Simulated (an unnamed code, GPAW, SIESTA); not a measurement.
SiC: 3 runs at one level of theory

```
Si C
1.0
     0.00000    2.17900    2.17900
     2.17900    0.00000    2.17900
     2.17900    2.17900    0.00000
Si C
1 1
Direct
  0.00000 0.00000 0.00000
  0.75000 0.75000 0.75000
```

Alike in all runs: task band structure; functional BLYP; k mesh 10 × 10 × 10; occupations fermi-dirac, width 0.05 eV; no spin polarisation; no spin-orbit coupling. Pressure is positive in compression and, in plane waves, holds the error of the finite cutoff. Gaps are the smaller of the mesh's and the band path's.

```csv
program and potentials,plane-wave cutoff (eV),notes,band gap (eV),pressure (GPa)
"SIESTA, files PseudoDojo sr-pbe-0.4.1-standard, DZP (energy shift 0.003 Ry)",-,atomic basis; potentials made for PBE,1.68,12.95
"GPAW, PAW data sets generated for this functional",800,-,1.70,8.72
"unnamed code, all-electron LAPW, scalar-relativistic",-,-,1.70,7.89
```

The band gap spans 1.68 (SIESTA, files PseudoDojo sr-pbe-0.4.1-standard, DZP (energy shift 0.003 Ry)) to 1.70 eV (unnamed code, all-electron LAPW, scalar-relativistic), with all-electron results at 1.70. The pressure spans 7.89 (unnamed code, all-electron LAPW, scalar-relativistic) to 12.95 GPa (SIESTA, files PseudoDojo sr-pbe-0.4.1-standard, DZP (energy shift 0.003 Ry)), with all-electron results at 7.89. Rows in atomic bases carry the error of their basis and grid, which can be large.

Differences between rows come from potentials, basis sets and numerical settings, since the functional is the same but for its coding. Runs on potential files found faulty are left out.

Wall-clock with 2 atoms in the input: BLYP band structure in the unnamed code, 11 s, on one thread of Arm Neoverse V1. The hosts were shared, and the unnamed code was a development build.
